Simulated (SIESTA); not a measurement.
Crystal: SnPt.

```
CELL_PARAMETERS angstrom
4.10140 0.00000 0.00000
-2.05070 3.55192 0.00000
0.00000 0.00000 5.44050
ATOMIC_POSITIONS crystal
Pt 0.00000 0.00000 0.50000
Pt 0.00000 0.00000 0.00000
Sn 0.66667 0.33333 0.75000
Sn 0.33333 0.66667 0.25000
```

Base run:

| Item | Value |
| --- | --- |
| Program | SIESTA 5.4.2 |
| Functional | PBEsol |
| Potentials or basis | PseudoDojo 0.4 standard (PBEsol files) |
| Basis | DZP (energy shift 0.003 Ry; two zetas on semicore shells) |
| Grid cutoff | 800 Ry |
| Energy shift | 0.003 Ry |
| k mesh | 8 × 8 × 5 |
| Occupations | fermi-dirac, width 0.05 eV |
| Spin | no spin polarisation |

Its results: band gap on the k mesh none (metal or under the smearing width); pressure 3.9 GPa.

The run is repeated on the same cell with these changes: functional from PBEsol to LDA; potentials or basis from PseudoDojo 0.4 standard (PBEsol files) to PseudoDojo 0.4 standard (LDA files). What comes out?

Band gap on the k mesh none (metal or under the smearing width); pressure 0.4 GPa.

Caveats: short orbitals over semicore shells can move pressures by several GPa; the basis of atomic orbitals isn't converged, which shifts pressures, moduli and gaps; spin-orbit coupling is left out, which moves the levels of the heavy elements (some runs).

Wall-clock times with 4 atoms in the input: LDA band structure, 2.1 min on one thread of Arm Neoverse V2; PBEsol single point, 2.4 min on one thread of Arm Neoverse V1. Launch command of the longer: `siesta < SnPt.fdf > SnPt.out 2>&1`. The times give a sense of scale, and aren't a controlled comparison. The hosts were shared, so the times are rough.
